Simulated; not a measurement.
Calculated gradients around a point defect for Si with Ge replacing Si

Defect: Ge replacing Si, neutral cell, 54 atoms; a supercell of Si (diamond type, Fd-3m) built from a structure deposited in the COD, with the ions relaxed around the defect (PBE).

Space group F-43m (No. 216); a = 16.2814 Å.

```csv
site,Wyckoff,site symmetry,x,y,z
Ge,4d,-43m,0.2500,0.7500,0.2500
Si2,48h,..m,0.4169,0.7500,0.4169
Si5,16e,.3m,0.5834,0.5834,0.4166
Si9,16e,.3m,0.9167,0.4167,0.5833
Si15,24g,2.mm,0.7500,0.4167,0.7500
Si28,16e,.3m,0.1654,0.8346,0.1654
Si30,24f,2.mm,0.5000,0.8334,0.5000
Si32,48h,..m,0.5000,0.6667,0.3333
Si41,4b,-43m,0.5000,0.5000,0.5000
Si45,16e,.3m,0.8333,0.3333,0.6667
```

One atom of each set is listed; the run and its k-mesh use a cell of 54 atoms with edges of 11.51, 11.51, 11.51 Å.

Computed with an electronic-structure code: DFT, PBE, plane waves and PAW, scalar-relativistic, 420 eV cutoff, Γ-centred 2×2×2 k-points, Fermi–Dirac smearing 0.01 eV.

V_zz is the principal component of the electric field gradient with the largest magnitude, η = (V_xx − V_yy)/V_zz and C_Q = eQV_zz/h.

Moments used: Q(73Ge) = -196.0 mb. A dash for C_Q marks nuclei without such a moment.

Task: List the sites by distance from the defect with their parameters.

Result: The run is not spin-polarised.

| site | atoms alike | distance (Å) | to the next image (Å) | V_zz (10²¹ V/m²) | η | C_Q (MHz) |
| --- | --- | --- | --- | --- | --- | --- |
| Ge | 1 | 0.00 | 11.51 | 0.00 | – | 0 |
| Si28 | 4 | 2.39 | 9.66 | 0.75 | 0.00 | – |
| Si2 | 12 | 3.84 | 7.67 | 0.11 | 0.79 | – |
| Si32 | 12 | 4.50 | 8.03 | 0.016 | 0.60 | – |
| Si15 | 6 | 5.43 | 8.58 | <0.005 | – | – |
| Si30 | 6 | 5.91 | 5.91 | -0.096 | 0.74 | – |
| Si9 | 4 | 6.65 | 6.65 | -0.005 | 0.00 | – |
| Si5 | 4 | 6.65 | 6.65 | <0.005 | – | – |
| Si41 | 1 | 7.05 | 7.05 | 0.00 | – | – |
| Si45 | 4 | 7.05 | 7.05 | <0.005 | – | – |

In the pure host every site is cubic and has no gradient, so all of these come from the defect and its images; values under about 0.05 can also be noise of the relaxation.

The impurity has 4 Si at 2.39 Å.

The defect repeats with the cell of 54 atoms, so it feels its images. Si30, Si9, Si5, Si41 and Si45 lie about as near to a second image as to the first, so V_zz and η there (zeros too) aren't those beside a lone defect. The relaxation keeps the site symmetry -43m of the start, so the impurity can't leave its site; a start off the site could end lower. With a gap of 0.7 eV on this mesh, small gradients can still move by 0.1 × 10²¹ V/m² or more as the k-mesh gets denser.

The run behind this (54 atoms in its input) took 2.2 min (wall time) on one thread of Arm Neoverse V1, with a peak memory of 1.8 GiB. Command: `dft run input.yaml --threads 1 --pin off --max-ram 3072MiB --backend cpu --events-out ev --progress --plain --runs-dir out`. The machine was shared, so the time is rough. The program was a development build.
